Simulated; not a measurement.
# TePtSe (P3m1): notebook, part 2 of 2

The steps go on from the part before.

## Step 3: Single point, LDA+U, collinear spin, ferromagnetic start

The input, input.yaml:

```yaml
crystal:
  lattice:
    - [3.9076679, 0.0, 0.0]
    - [-1.95383395, 3.38413967, 0.0]
    - [0.0, 0.0, 5.34241515]
  atoms:
    - { symbol: Pt, position: [0.3333333333, 0.6666666667, 0.99248566], spin: 0.5 }
    - { symbol: Se, position: [0.6666666667, 0.3333333333, 0.75489867] }
    - { symbol: Te, position: [0.0, 0.0, 0.25261467] }
hamiltonian:
  xc: lda
  pseudopotentials: { kind: paw }
  hubbard: { sites: [{ species: Pt, l: d, u_eff: 5.0 }] }
magnetization:
  spin_polarized: true
kpoints:
  mp_grid: { grid: [6, 6, 4] }
scf:
  occupations: { method: gaussian, width: 0.05 }
output:
  forces: true
  stress: true
  eigenvalues: true
  write_density: true
  write_potential: true
  elf: true
  volumetric_format: npy
```

Potentials or basis: built-in PAW.

Started as:

```bash
dft run input.yaml --threads 2 --pin off --max-ram 5632MiB --backend cpu --events-out ev --progress --plain --runs-dir out
```

Run time: 11 s. Hardware: 2 threads of Intel Xeon Platinum 8259CL at 2.50GHz (Skylake/Cascade Lake), shared host; peak memory 0.5 GiB.

The run converged. Its results:

| Item | Value |
| --- | --- |
| Free energy | -24454.4597 eV |
| Pressure | -4.3 GPa |
| Largest force | 0.072 eV/Å |
| Band gap on the k mesh | none (metal or under the smearing width) |
| Net moment | 0.00 μB per cell |
| Absolute moment | 0.00 μB per cell |

Forces in eV/Å, atoms in the order of the input:
```
Pt   0.000  0.000 -0.035
Se   0.000  0.000  0.072
Te   0.000  0.000 -0.037
```

Stress tensor (GPa, compression positive):
```
-3.80  0.00  0.00
 0.00 -3.80  0.00
 0.00  0.00 -5.30
```

Levels at points of the mesh, in eV from the Fermi level:
Spin up:
| k point | band 21 | band 22 | band 23 | band 24 | band 25 | band 26 | band 27 | band 28 | band 29 | band 30 |
| --- | --- | --- | --- | --- | --- | --- | --- | --- | --- | --- |
| (0.00, 0.00, 0.00) | -5.13 | -3.41 | -0.61 | -0.61 | 0.79 | 1.36 | 1.36 | 3.18 | 4.47 | 6.83 |
| (0.00, 0.00, -0.50) | -5.16 | -2.62 | -1.83 | -1.03 | -1.03 | 2.17 | 2.17 | 4.61 | 6.06 | 6.29 |
| (0.00, -0.50, 0.00) | -4.59 | -3.72 | -3.39 | -3.17 | -3.01 | 0.35 | 2.20 | 4.26 | 5.61 | 6.36 |
| (0.00, -0.50, -0.50) | -4.86 | -4.49 | -3.98 | -2.33 | -1.01 | 0.80 | 1.27 | 4.04 | 4.59 | 6.69 |
Spin down:
```csv
k point,band 23,band 24,band 25,band 26,band 27,band 28
"(0.00, 0.00, 0.00)",-0.61,-0.61,0.79,1.36,1.36,3.18
"(0.00, 0.00, -0.50)",-1.83,-1.03,-1.03,2.17,2.17,4.61
"(0.00, -0.50, 0.00)",-3.39,-3.17,-3.01,0.35,2.20,4.26
"(0.00, -0.50, -0.50)",-3.98,-2.33,-1.01,0.80,1.27,4.04
```

Eigenvalues of the final occupation matrices:
| site | spin | trace | eigenvalues |
| --- | --- | --- | --- |
| site 1 | 1 | 4.51 | 0.78 0.78 0.98 0.98 0.98 |
| site 1 | 2 | 4.51 | 0.78 0.78 0.98 0.98 0.98 |

Caveat: the magnetic or orbital state may not be the lowest; the PAW data sets come from PBE, with cores solved anew for the run's functional, which leaves a small shift of forces and pressure; the starting moments weren't kept. Spin-orbit coupling is left out, which matters for the levels of Pt, Te.

## Step 4: Single point, LDA+U, collinear spin, program default start

Edit input.yaml of step 3 so:

```diff
@@ -6,3 +6,3 @@
   atoms:
-    - { symbol: Pt, position: [0.3333333333, 0.6666666667, 0.99248566], spin: 0.5 }
+    - { symbol: Pt, position: [0.3333333333, 0.6666666667, 0.99248566] }
     - { symbol: Se, position: [0.6666666667, 0.3333333333, 0.75489867] }
@@ -12,3 +12,3 @@
   pseudopotentials: { kind: paw }
-  hubbard: { sites: [{ species: Pt, l: d, u_eff: 5.0 }] }
+  hubbard: { sites: [{ species: Pt, l: d, u_eff: 8.0 }] }
 magnetization:
```

Potentials or basis: built-in PAW.

Started as:

```bash
dft run input.yaml --threads 2 --pin off --max-ram 5632MiB --backend cpu --events-out ev --progress --plain --runs-dir out
```

Log:

```text
Warning: RAYON_NUM_THREADS=2 ignored (pool sized by the plan → 2); use --threads N
Pt: projections on atomic orbitals take those of the free atom [Kr 4d10 4f14] 5s2 5p6 5d9 6s1, of charge +0.00 (hamiltonian.pseudopotentials.projection_atoms); the dataset's partial waves leave at most 9.1e-5 of an orbital's norm unspanned inside its sphere
Se: projections on atomic orbitals take those of the free atom [Ar] 3d10 4s2 4p4, of charge +0.00 (hamiltonian.pseudopotentials.projection_atoms); the dataset's partial waves leave at most 2.3e-6 of an orbital's norm unspanned inside its sphere
Te: projections on atomic orbitals take those of the free atom [Kr] 4d10 5s2 5p4, of charge +0.00 (hamiltonian.pseudopotentials.projection_atoms); the dataset's partial waves leave at most 7.8e-6 of an orbital's norm unspanned inside its sphere
[... 85 lines left out ...]
--- Band table (eV; the first three rows and the last of 48) ---
  k-point 0 ↑: bands = ["-85.5863", "-39.8222", "-39.8222", "-39.7452", "-36.4812", "-36.4777", "-36.4777", "-36.4638", "-36.4638", "-25.5312", "-25.5312", "-25.5213", "-25.5213", "-25.5184", "-2.4978", "0.3203", "4.2280", "4.8852", "4.8852", "6.0650", "6.0650", "8.2191", "11.4191", "11.4191", "12.7828", "13.2609", "13.2609", "15.2567", "16.5352", "18.9251"]
  k-point 1 ↑: bands = ["-85.5863", "-39.8222", "-39.8222", "-39.7453", "-36.4812", "-36.4777", "-36.4777", "-36.4638", "-36.4638", "-25.5312", "-25.5312", "-25.5213", "-25.5213", "-25.5184", "-2.3207", "-0.1452", "4.6794", "4.9022", "4.9022", "6.0498", "6.0498", "8.5456", "11.1813", "11.1813", "11.5518", "13.6775", "13.6775", "15.9214", "17.3886", "18.7042"]
  k-point 2 ↑: bands = ["-85.5864", "-39.8222", "-39.8222", "-39.7453", "-36.4812", "-36.4777", "-36.4777", "-36.4638", "-36.4638", "-25.5312", "-25.5312", "-25.5213", "-25.5213", "-25.5184", "-2.0702", "-0.6330", "4.9193", "4.9193", "5.0810", "6.0347", "6.0347", "9.3722", "10.0904", "10.9932", "10.9932", "14.0834", "14.0834", "16.7041", "18.1409", "18.4076"]
  k-point 23 ↓: bands = ["-85.5863", "-39.8262", "-39.8259", "-39.7450", "-36.4811", "-36.4778", "-36.4772", "-36.4639", "-36.4635", "-25.5290", "-25.5273", "-25.5205", "-25.5198", "-25.5150", "-1.3833", "0.0930", "4.7101", "4.9013", "5.8800", "6.5095", "6.8982", "7.0153", "8.3547", "8.5121", "8.5213", "13.5108", "14.1655", "17.8735", "18.3750", "19.3558"]
Occupation matrices written to <dir>
```

v_z.tsv:

```text
# z_ang	v_es[eV]	v_tot_up[eV]	v_tot_dn[eV]
# format = dft-planar-average/11
# xc	lda
# density_cutoff_ev	1680
# datasets	Pt=:simpson_from_first_knot:soft:shift=-1952590	Se=:simpson_from_first_knot:soft:shift=-2261459	Te=:simpson_from_first_knot:soft:shift=-2850044
# lattice	3.907667899	0.000000000	0.000000000
# lattice	-1.953833950	3.384139670	0.000000000
# lattice	0.000000000	0.000000000	5.342415150
# sites	3
# site	78	0.000000000	2.256093114	5.302270426
# site	34	1.953833950	1.128046557	4.032982091
# site	52	0.000000000	0.000000000	1.349572440
0.000000	6.568676e-1	-1.266479e1	-1.266479e1
0.148400	1.015334e0	-1.219494e1	-1.219494e1
0.296801	1.745006e0	-1.123033e1	-1.123033e1
0.445201	2.573754e0	-1.009308e1	-1.009308e1
0.593602	3.781967e0	-8.583801e0	-8.583801e0
0.742002	5.591087e0	-6.554550e0	-6.554550e0
[... 28 lines left out ...]
5.045614	1.630226e0	-1.150009e1	-1.150009e1
5.194015	8.894068e-1	-1.240559e1	-1.240559e1
```

Wall time 7.4 s (2 threads of Intel Xeon Platinum 8259CL at 2.50GHz (Skylake/Cascade Lake), shared host); peak memory 0.49 GiB.

What came out:

```yaml
Free_energy: -24453.3212 eV
Pressure: -3.9 GPa
Largest_force: 0.037 eV/Å
Band_gap_on_the_k_mesh: none (metal or under the smearing width)
Net_moment: 0.00 μB per cell
Absolute_moment: 0.00 μB per cell
```

Forces on the atoms (eV/Å):
```
Pt   0.000  0.000  0.006
Se   0.000  0.000 -0.037
Te   0.000  0.000  0.031
```

Eigenvalues of the final occupation matrices:
| site | spin | trace | eigenvalues |
| --- | --- | --- | --- |
| site 1 | 1 | 4.56 | 0.81 0.81 0.98 0.98 0.98 |
| site 1 | 2 | 4.56 | 0.81 0.81 0.98 0.98 0.98 |

Caveat: the magnetic or orbital state may not be the lowest; the PAW data sets come from PBE, with cores solved anew for the run's functional, which leaves a small shift of forces and pressure. The state reached can hang on the start; a lower one may exist.

## Step 5: Overview

```csv
level,spin,U,gap on the mesh (eV),pressure (GPa),moment (μB),largest force (eV/Å)
PBEsol+U,"collinear, ferromagnetic start",Pt d U = 6 eV,none,-2.1,0.00,0.14
LDA+U,"collinear, ferromagnetic start",Pt d U = 5 eV,none,-4.3,0.00,0.07
LDA+U,"collinear, program default start",Pt d U = 8 eV,none,-3.9,0.00,0.04
```

Alike in all rows: task single point; potentials or basis built-in PAW; cell as given; k mesh 6 × 6 × 4; cutoff (eV) 420; smearing gaussian 0.05 eV.

Every run on the cell as given and a fine mesh finds a metal. The pressure there spans -4.3 GPa (LDA+U) to -2.1 GPa (PBEsol+U); a positive pressure means that this level wants a larger cell, a negative one a smaller.

Caveats: the magnetic or orbital state may not be the lowest; the PAW data sets come from PBE, with cores solved anew for the run's functional, which leaves a small shift of forces and pressure; the starting moments weren't kept (some runs).

Total energies depend on the potentials used, so only differences within one code and one set of settings carry meaning.
